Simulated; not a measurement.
# HCl: input, output and frames of a trajectory

Theory: DFT PBEsol, scalar-relativistic, plane waves, PAW. Settings: plane waves to 420 eV, k-mesh 2×2×2 (shifted by 0.5, 0.5, 0.5 steps), Fermi–Dirac smearing 0.1 eV. The mesh is coarse. No spin polarisation.

16 atoms, starting at 1.04 times the perfect crystal's volume (space group Imm2, the cell as given, not relaxed at this level); constant energy, velocities drawn at 1200 K, fixed cell; 114 steps of 0.25 fs. The run is short and not equilibrated.

The run converged.

It took 70 s on 4 threads of Intel(R) Xeon(R) 6975P-C (Granite Rapids) (shared host), peak memory 0.8 GiB.

Command:
```bash
dft run input.yaml --threads 4 --pin off --max-ram 5120MiB --backend cpu --events-out ev --progress --plain --runs-dir out
```

Input:
```yaml
crystal:
  lattice:
    - [4.3066751779, -5.8240070169, 4.4009699236]
    - [4.3066751779, 5.8240070169, -4.4009699236]
    - [-4.3066751779, 5.8240070169, 4.4009699236]
  atoms:
    - { symbol: H, position: [0.343262, 0.0, 0.343262] }
    - { symbol: H, position: [0.343262, 0.5, 0.343262] }
    - { symbol: H, position: [0.843262, 0.0, 0.343262] }
    - { symbol: H, position: [0.843262, 0.5, 0.343262] }
    - { symbol: H, position: [0.343262, 0.0, 0.843262] }
    - { symbol: H, position: [0.343262, 0.5, 0.843262] }
    - { symbol: H, position: [0.843262, 0.0, 0.843262] }
    - { symbol: H, position: [0.843262, 0.5, 0.843262] }
    - { symbol: Cl, position: [0.490738, 0.0, 0.490738] }
    - { symbol: Cl, position: [0.490738, 0.5, 0.490738] }
    - { symbol: Cl, position: [0.990738, 0.0, 0.490738] }
    - { symbol: Cl, position: [0.990738, 0.5, 0.490738] }
    - { symbol: Cl, position: [0.490738, 0.0, 0.990738] }
    - { symbol: Cl, position: [0.490738, 0.5, 0.990738] }
    - { symbol: Cl, position: [0.990738, 0.0, 0.990738] }
    - { symbol: Cl, position: [0.990738, 0.5, 0.990738] }
basis:
  ecutwfc: 420
kpoints:
  mp_grid: { grid: [2, 2, 2], shift: [0.5, 0.5, 0.5] }
hamiltonian:
  xc: pbesol
scf:
  occupations: { method: fermi_dirac, width: 0.1034 }
  lower_state_search: "off"
  convergence: { dr2_threshold: 1.0e-07 }
output:
  forces: true
  stress: true
md:
  timestep: 0.25
  n_steps: 114
  ensemble: nve
  temperature: 1200.0
  initial_velocities: maxwell_boltzmann
  seed: 83276
```

Output (its end):
```
...
SCF converged after 6 iterations
Free energy (F): -8618.202676 eV
Harris-Foulkes:  -8618.202676 eV  (|F-HF|=1.10e-8)
Internal energy: -8618.202676 eV  (E = F + TS)
E sigma→0 (E₀):  -8618.202676 eV
Fermi energy:    -0.637549 eV
--- Per-component energies (eV) ---
  E_band       = -510.346521
  E_kinetic    = 1371.991454
  E_local      = -3029.396646  (includes V_loc(G=0)·N_el)
  E_nonlocal   = 243.995849
  E_hartree    = 964.560686
  E_xc         = -904.152769
  E_vxc        = -1043.270463  (∫ρ·V_xc dr)
  E_paw        = -5137.831925  (= ΣΔE_a)
  E_vpaw       = 17.219618  (= ΣTr[D̂ρ^β])
  E_aug_tail   = -0.007550  (compensation charges beyond the density's cutoff)
  E_ewald      = -2127.989233
  E_core_change = 0.627457  (= ΣΔE_core)
  E_smearing   = -0.000000  (= −TS)
  E_closure    = 0.000000  (closes the sum)
  Σ components = -8618.202676   (vs F -8618.202676, Δ=0.00e0)
--- Forces (eV/Å), atoms counted from 1 ---
  atom   1  H      0.73868713    -0.64519188     0.37668613
  atom   2  H     -0.02426946     0.12654056     0.48752008
  atom   3  H      0.22770003     0.20333550    -0.08487875
  atom   4  H     -0.58320991     1.10172785     0.48043935
  atom   5  H     -0.06763297     0.50345399     0.60549413
  atom   6  H     -1.71327408    -2.11993655    -0.37189354
  atom   7  H      0.84995249     1.12983296     1.19585424
  atom   8  H     -0.12842862    -0.26927987    -0.54468757
  atom   9  Cl    -0.74115120     0.73935990    -0.42523787
  atom  10  Cl     0.05454457    -0.13826376    -0.45413060
  atom  11  Cl    -0.23360129    -0.26711600     0.10186681
  atom  12  Cl     0.59427186    -1.14470276    -0.53138247
  atom  13  Cl     0.04144135    -0.56024068    -0.54503643
  atom  14  Cl     1.77107818     2.20525293     0.34025471
  atom  15  Cl    -0.89786804    -1.15288460    -1.25555688
  atom  16  Cl     0.11174360     0.28811516     0.62470899
  max |Σ_I F_I| component: 2.03e-5 eV/Å
--- Stress (GPa, compression-positive) ---
       -1.238685      -0.527604      -0.377796
       -0.527604      -2.269849      -0.896498
       -0.377796      -0.896498      -1.099174
  P = ⅓ Tr σ = -1.5359 GPa (-15.359 kbar)
--- MD trajectory: 114 steps, t = 0.0 → 28.5 fs ---
  final state: T = 1078.1 K   F+E_penalty+E_count = -8618.20267622 eV   E_kin = 2.090273 eV
  conserved energy: peak-to-peak 2.191e-3 eV (1.370e-4 eV/atom) over 28.5 fs
```

Frames along the run (Å, eV/Å; dE is the potential energy from the first frame):

```xyz
16
Lattice="4.307 -5.824 4.401 4.307 5.824 -4.401 -4.307 5.824 4.401" Properties=species:S:1:pos:R:3:forces:R:3 pbc="T T T" time_fs=0.00 dE_eV=0.0000 T_K=1200
H     0.000    0.000    3.021    0.000    0.000    0.146
H     2.153    2.912    0.821    0.000    0.000    0.146
H     2.153   -2.912    5.222    0.000    0.000    0.146
H     4.307    0.000    3.021    0.000    0.000    0.146
H    -2.153    2.912    5.222    0.000    0.000    0.146
H     0.000    5.824    3.021    0.000    0.000    0.146
H     0.000    0.000    7.422    0.000    0.000    0.146
H     2.153    2.912    5.222    0.000    0.000    0.146
Cl    0.000    0.000    4.319    0.000    0.000   -0.146
Cl    2.153    2.912    2.119    0.000    0.000   -0.146
Cl    2.153   -2.912    6.520    0.000    0.000   -0.146
Cl    4.307    0.000    4.319    0.000    0.000   -0.146
Cl   -2.153    2.912    6.520    0.000    0.000   -0.146
Cl    0.000    5.824    4.319    0.000    0.000   -0.146
Cl    0.000    0.000    8.720    0.000    0.000   -0.146
Cl    2.153    2.912    6.520    0.000    0.000   -0.146
16
Lattice="4.307 -5.824 4.401 4.307 5.824 -4.401 -4.307 5.824 4.401" Properties=species:S:1:pos:R:3:forces:R:3 pbc="T T T" time_fs=2.25 dE_eV=0.4456 T_K=971
H    -0.078    0.073    2.979    0.072   -0.063    1.233
H     2.160    2.890    0.786   -0.003    0.007    0.934
H     2.215   -2.809    5.270    0.056    0.100   -1.212
H     4.362   -0.104    2.949   -0.046    0.120    1.466
H    -2.155    2.846    5.202    0.003    0.073    1.174
H     0.089    5.951    2.931   -0.152   -0.221    2.459
H    -0.032   -0.080    7.354    0.055    0.093    2.039
H     2.135    2.864    5.286    0.008   -0.070   -2.026
Cl    0.009   -0.005    4.316   -0.072    0.069   -1.232
Cl    2.148    2.921    2.113    0.006   -0.006   -0.933
Cl    2.165   -2.913    6.521   -0.056   -0.103    1.208
Cl    4.313    0.007    4.296    0.046   -0.121   -1.464
Cl   -2.159    2.923    6.538   -0.006   -0.079   -1.180
Cl   -0.011    5.820    4.328    0.154    0.225   -2.450
Cl    0.016   -0.013    8.732   -0.056   -0.097   -2.033
Cl    2.130    2.908    6.520   -0.009    0.074    2.017
16
Lattice="4.307 -5.824 4.401 4.307 5.824 -4.401 -4.307 5.824 4.401" Properties=species:S:1:pos:R:3:forces:R:3 pbc="T T T" time_fs=4.50 dE_eV=0.3683 T_K=1011
H    -0.153    0.143    2.992    0.128   -0.117    1.129
H     2.166    2.869    0.792    0.001    0.003    0.641
H     2.279   -2.703    5.269    0.063    0.094   -0.525
H     4.416   -0.203    2.942   -0.082    0.223    1.374
H    -2.156    2.783    5.234    0.007    0.118    0.953
H     0.170    6.067    2.951   -0.317   -0.446    2.579
H    -0.061   -0.156    7.376    0.105    0.171    1.910
H     2.118    2.814    5.267    0.007   -0.080   -1.094
Cl    0.017   -0.010    4.310   -0.129    0.130   -1.131
Cl    2.143    2.929    2.107    0.007   -0.001   -0.638
Cl    2.177   -2.914    6.523   -0.061   -0.099    0.524
Cl    4.319    0.015    4.271    0.083   -0.228   -1.375
Cl   -2.164    2.935    6.555   -0.015   -0.131   -0.965
Cl   -0.022    5.815    4.333    0.319    0.454   -2.565
Cl    0.031   -0.025    8.740   -0.108   -0.178   -1.903
Cl    2.107    2.904    6.523   -0.009    0.086    1.085
16
Lattice="4.307 -5.824 4.401 4.307 5.824 -4.401 -4.307 5.824 4.401" Properties=species:S:1:pos:R:3:forces:R:3 pbc="T T T" time_fs=6.50 dE_eV=0.0320 T_K=1184
H    -0.214    0.201    3.047    0.001   -0.004    0.103
H     2.172    2.850    0.822    0.028   -0.059   -0.355
H     2.339   -2.604    5.247   -0.063   -0.184    0.823
H     4.461   -0.282    2.989    0.003    0.044    0.171
H    -2.158    2.731    5.300    0.021   -0.023   -0.185
H     0.230    6.154    3.069   -0.178   -0.261    1.086
H    -0.083   -0.218    7.469   -0.012    0.001    0.096
H     2.102    2.766    5.205   -0.017    0.088    0.920
Cl    0.025   -0.014    4.304   -0.003    0.022   -0.108
Cl    2.138    2.937    2.100   -0.018    0.063    0.362
Cl    2.188   -2.916    6.526    0.069    0.182   -0.819
Cl    4.324    0.021    4.247   -0.002   -0.055   -0.176
Cl   -2.168    2.944    6.569   -0.031    0.006    0.173
Cl   -0.031    5.812    4.335    0.180    0.272   -1.073
Cl    0.045   -0.037    8.746    0.011   -0.009   -0.093
Cl    2.086    2.901    6.526    0.012   -0.081   -0.925
16
Lattice="4.307 -5.824 4.401 4.307 5.824 -4.401 -4.307 5.824 4.401" Properties=species:S:1:pos:R:3:forces:R:3 pbc="T T T" time_fs=8.75 dE_eV=0.3192 T_K=1036
H    -0.285    0.268    3.111   -0.281    0.252   -1.006
H     2.180    2.826    0.839    0.065   -0.144   -1.040
H     2.402   -2.503    5.258   -0.164   -0.418    1.364
H     4.512   -0.371    3.045    0.217   -0.427   -1.295
H    -2.158    2.671    5.363    0.040   -0.280   -1.220
H     0.294    6.245    3.241    0.712    0.895   -2.153
H    -0.110   -0.289    7.569   -0.392   -0.536   -2.594
H     2.084    2.716    5.176   -0.038    0.219    1.733
Cl    0.034   -0.018    4.298    0.277   -0.226    0.997
Cl    2.133    2.946    2.093   -0.053    0.148    1.053
Cl    2.200   -2.917    6.527    0.177    0.417   -1.357
Cl    4.330    0.028    4.219   -0.217    0.406    1.288
Cl   -2.174    2.956    6.585   -0.053    0.260    1.211
Cl   -0.042    5.809    4.335   -0.709   -0.881    2.162
Cl    0.060   -0.050    8.752    0.391    0.527    2.593
Cl    2.063    2.897    6.529    0.028   -0.212   -1.734
16
Lattice="4.307 -5.824 4.401 4.307 5.824 -4.401 -4.307 5.824 4.401" Properties=species:S:1:pos:R:3:forces:R:3 pbc="T T T" time_fs=11.00 dE_eV=0.0228 T_K=1188
H    -0.367    0.344    3.134   -0.132    0.125   -0.375
H     2.191    2.795    0.813    0.044   -0.080   -0.196
H     2.459   -2.420    5.330   -0.060   -0.245    0.668
H     4.572   -0.478    3.049    0.125   -0.227   -0.562
H    -2.156    2.599    5.375    0.033   -0.107   -0.355
H     0.388    6.374    3.326    0.679    0.837   -1.397
H    -0.154   -0.383    7.564   -0.215   -0.280   -0.992
H     2.064    2.676    5.223   -0.032    0.127    0.824
Cl    0.042   -0.023    4.292    0.125   -0.090    0.360
Cl    2.128    2.955    2.087   -0.027    0.083    0.212
Cl    2.212   -2.917    6.528    0.077    0.239   -0.659
Cl    4.336    0.035    4.194   -0.122    0.197    0.549
Cl   -2.179    2.967    6.603   -0.052    0.074    0.350
Cl   -0.053    5.804    4.339   -0.667   -0.812    1.407
Cl    0.076   -0.062    8.761    0.208    0.268    0.989
Cl    2.040    2.893    6.530    0.016   -0.109   -0.822
16
Lattice="4.307 -5.824 4.401 4.307 5.824 -4.401 -4.307 5.824 4.401" Properties=species:S:1:pos:R:3:forces:R:3 pbc="T T T" time_fs=13.25 dE_eV=0.1249 T_K=1136
H    -0.454    0.426    3.141    0.366   -0.310    0.794
H     2.203    2.761    0.777   -0.006    0.058    0.812
H     2.513   -2.346    5.432    0.284    0.385   -0.667
H     4.638   -0.594    3.029   -0.226    0.526    0.874
H    -2.153    2.524    5.372    0.004    0.317    0.885
H     0.509    6.536    3.351   -0.614   -0.835    1.230
H    -0.207   -0.488    7.513    0.315    0.461    1.477
H     2.043    2.641    5.305    0.005   -0.290   -1.430
Cl    0.051   -0.028    4.287   -0.377    0.357   -0.815
Cl    2.122    2.964    2.082    0.033   -0.054   -0.792
Cl    2.224   -2.918    6.527   -0.262   -0.401    0.681
Cl    4.342    0.043    4.169    0.238   -0.565   -0.899
Cl   -2.184    2.978    6.621   -0.043   -0.384   -0.879
Cl   -0.065    5.799    4.344    0.649    0.890   -1.226
Cl    0.092   -0.074    8.772   -0.334   -0.483   -1.484
Cl    2.017    2.889    6.530   -0.032    0.328    1.440
16
Lattice="4.307 -5.824 4.401 4.307 5.824 -4.401 -4.307 5.824 4.401" Properties=species:S:1:pos:R:3:forces:R:3 pbc="T T T" time_fs=15.25 dE_eV=0.4213 T_K=984
H    -0.518    0.487    3.176    0.600   -0.510    1.083
H     2.215    2.733    0.775   -0.013    0.087    0.904
H     2.573   -2.268    5.500    0.407    0.573   -0.830
H     4.687   -0.677    3.041   -0.393    0.869    1.243
H    -2.150    2.468    5.400   -0.010    0.459    1.113
H     0.596    6.652    3.413   -1.195   -1.570    1.809
H    -0.242   -0.565    7.519    0.518    0.736    2.005
H     2.024    2.599    5.327    0.008   -0.449   -1.907
Cl    0.059   -0.032    4.281   -0.612    0.567   -1.111
Cl    2.118    2.972    2.076    0.048   -0.082   -0.880
Cl    2.235   -2.918    6.527   -0.380   -0.593    0.850
Cl    4.347    0.049    4.146    0.409   -0.920   -1.278
Cl   -2.189    2.988    6.636   -0.050   -0.558   -1.089
Cl   -0.075    5.795    4.347    1.254    1.656   -1.821
Cl    0.106   -0.085    8.780   -0.546   -0.765   -2.018
Cl    1.996    2.885    6.531   -0.044    0.499    1.928
16
Lattice="4.307 -5.824 4.401 4.307 5.824 -4.401 -4.307 5.824 4.401" Properties=species:S:1:pos:R:3:forces:R:3 pbc="T T T" time_fs=17.50 dE_eV=0.0702 T_K=1164
H    -0.564    0.534    3.261    0.373   -0.298    0.499
H     2.227    2.704    0.809    0.058   -0.076    0.064
H     2.655   -2.157    5.546    0.020   -0.189    0.322
H     4.727   -0.734    3.107   -0.267    0.572    0.644
H    -2.147    2.424    5.479    0.014    0.144    0.316
H     0.641    6.712    3.563   -1.164   -1.516    1.354
H    -0.260   -0.620    7.613    0.313    0.442    1.025
H     2.003    2.535    5.279   -0.057    0.067    0.237
Cl    0.067   -0.036    4.274   -0.381    0.360   -0.532
Cl    2.113    2.981    2.069   -0.025    0.077   -0.038
Cl    2.247   -2.920    6.528    0.011    0.177   -0.304
Cl    4.353    0.055    4.118    0.273   -0.639   -0.679
Cl   -2.195    2.999    6.651   -0.071   -0.238   -0.279
Cl   -0.084    5.793    4.349    1.225    1.604   -1.379
Cl    0.121   -0.099    8.787   -0.341   -0.467   -1.044
Cl    1.973    2.882    6.534    0.018   -0.021   -0.206
16
Lattice="4.307 -5.824 4.401 4.307 5.824 -4.401 -4.307 5.824 4.401" Properties=species:S:1:pos:R:3:forces:R:3 pbc="T T T" time_fs=19.75 dE_eV=0.0405 T_K=1180
H    -0.594    0.568    3.367   -0.310    0.329   -0.541
H     2.243    2.671    0.846    0.168   -0.329   -0.880
H     2.739   -2.056    5.605   -0.371   -0.889    1.021
H     4.754   -0.766    3.203    0.209   -0.461   -0.592
H    -2.142    2.385    5.571    0.076   -0.514   -0.881
H     0.635    6.705    3.774   -0.004   -0.051    0.054
H    -0.265   -0.658    7.749   -0.553   -0.748   -1.445
H     1.979    2.473    5.237   -0.100    0.487    1.582
Cl    0.074   -0.039    4.266    0.309   -0.264    0.506
Cl    2.107    2.990    2.062   -0.143    0.324    0.907
Cl    2.258   -2.921    6.529    0.404    0.887   -1.011
Cl    4.360    0.060    4.090   -0.219    0.386    0.567
Cl   -2.200    3.009    6.666   -0.110    0.451    0.914
Cl   -0.093    5.793    4.348    0.050    0.117   -0.076
Cl    0.136   -0.113    8.792    0.530    0.732    1.423
Cl    1.950    2.879    6.538    0.064   -0.456   -1.549
16
Lattice="4.307 -5.824 4.401 4.307 5.824 -4.401 -4.307 5.824 4.401" Properties=species:S:1:pos:R:3:forces:R:3 pbc="T T T" time_fs=22.00 dE_eV=0.1399 T_K=1129
H    -0.637    0.617    3.452   -0.484    0.499   -0.677
H     2.266    2.623    0.846    0.137   -0.247   -0.470
H     2.806   -1.995    5.709   -0.379   -0.868    0.822
H     4.791   -0.818    3.273    0.405   -0.892   -0.897
H    -2.135    2.325    5.626    0.073   -0.485   -0.703
H     0.631    6.699    3.990    1.703    2.052   -0.815
H    -0.295   -0.729    7.824   -0.805   -1.087   -1.794
H     1.950    2.433    5.265   -0.099    0.433    1.279
Cl    0.082   -0.043    4.258    0.486   -0.430    0.639
Cl    2.102    2.999    2.055   -0.115    0.238    0.496
Cl    2.270   -2.921    6.528    0.405    0.860   -0.814
Cl    4.367    0.066    4.062   -0.415    0.821    0.873
Cl   -2.206    3.019    6.683   -0.097    0.436    0.736
Cl   -0.101    5.792    4.348   -1.662   -1.996    0.795
Cl    0.151   -0.126    8.799    0.779    1.073    1.767
Cl    1.926    2.875    6.539    0.067   -0.408   -1.237
16
Lattice="4.307 -5.824 4.401 4.307 5.824 -4.401 -4.307 5.824 4.401" Properties=species:S:1:pos:R:3:forces:R:3 pbc="T T T" time_fs=24.00 dE_eV=-0.1346 T_K=1270
H    -0.693    0.678    3.502    0.178   -0.104    0.032
H     2.292    2.571    0.827    0.000    0.075    0.494
H     2.852   -1.973    5.835    0.035   -0.146    0.149
H     4.838   -0.896    3.303   -0.061    0.058   -0.061
H    -2.126    2.254    5.648   -0.011    0.219    0.351
H     0.685    6.763    4.154    0.542    0.592   -0.149
H    -0.351   -0.830    7.824    0.164    0.221    0.271
H     1.921    2.414    5.340   -0.083   -0.127   -0.317
Cl    0.089   -0.047    4.252   -0.179    0.179   -0.076
Cl    2.097    3.008    2.050    0.027   -0.085   -0.466
Cl    2.282   -2.920    6.526   -0.020    0.121   -0.137
Cl    4.372    0.071    4.038    0.062   -0.120    0.025
Cl   -2.211    3.029    6.698   -0.014   -0.272   -0.307
Cl   -0.109    5.790    4.348   -0.496   -0.528    0.122
Cl    0.166   -0.136    8.807   -0.201   -0.241   -0.311
Cl    1.906    2.871    6.539    0.054    0.158    0.378
16
Lattice="4.307 -5.824 4.401 4.307 5.824 -4.401 -4.307 5.824 4.401" Properties=species:S:1:pos:R:3:forces:R:3 pbc="T T T" time_fs=26.25 dE_eV=0.2457 T_K=1074
H    -0.746    0.741    3.560    0.812   -0.698    0.521
H     2.321    2.516    0.829   -0.093    0.290    0.955
H     2.906   -1.954    5.982    0.590    0.748   -0.395
H     4.888   -0.979    3.333   -0.554    1.059    0.564
H    -2.116    2.183    5.689   -0.087    0.742    0.962
H     0.767    6.856    4.330   -1.259   -1.600   -0.030
H    -0.406   -0.935    7.835    0.883    1.184    1.426
H     1.884    2.384    5.404   -0.103   -0.839   -1.973
Cl    0.097   -0.050    4.245   -0.817    0.783   -0.570
Cl    2.091    3.018    2.044    0.129   -0.298   -0.920
Cl    2.294   -2.919    6.525   -0.588   -0.798    0.411
Cl    4.378    0.078    4.011    0.566   -1.111   -0.616
Cl   -2.217    3.040    6.715    0.058   -0.803   -0.901
Cl   -0.120    5.788    4.349    1.314    1.679   -0.004
Cl    0.182   -0.148    8.816   -0.933   -1.212   -1.484
Cl    1.883    2.867    6.539    0.080    0.874    2.055
16
Lattice="4.307 -5.824 4.401 4.307 5.824 -4.401 -4.307 5.824 4.401" Properties=species:S:1:pos:R:3:forces:R:3 pbc="T T T" time_fs=28.50 dE_eV=0.2377 T_K=1078
H    -0.763    0.772    3.640    0.739   -0.645    0.377
H     2.346    2.474    0.872   -0.024    0.127    0.488
H     2.985   -1.904    6.114    0.228    0.203   -0.085
H     4.912   -1.015    3.389   -0.583    1.102    0.480
H    -2.110    2.146    5.773   -0.068    0.503    0.605
H     0.793    6.879    4.503   -1.713   -2.120   -0.372
H    -0.421   -0.985    7.910    0.850    1.130    1.196
H     1.842    2.320    5.388   -0.128   -0.269   -0.545
Cl    0.104   -0.053    4.238   -0.741    0.739   -0.425
Cl    2.086    3.027    2.036    0.055   -0.138   -0.454
Cl    2.306   -2.919    6.523   -0.234   -0.267    0.102
Cl    4.385    0.082    3.984    0.594   -1.145   -0.531
Cl   -2.223    3.050    6.731    0.041   -0.560   -0.545
Cl   -0.129    5.787    4.349    1.771    2.205    0.340
Cl    0.196   -0.162    8.823   -0.898   -1.153   -1.256
Cl    1.860    2.864    6.542    0.112    0.288    0.625
```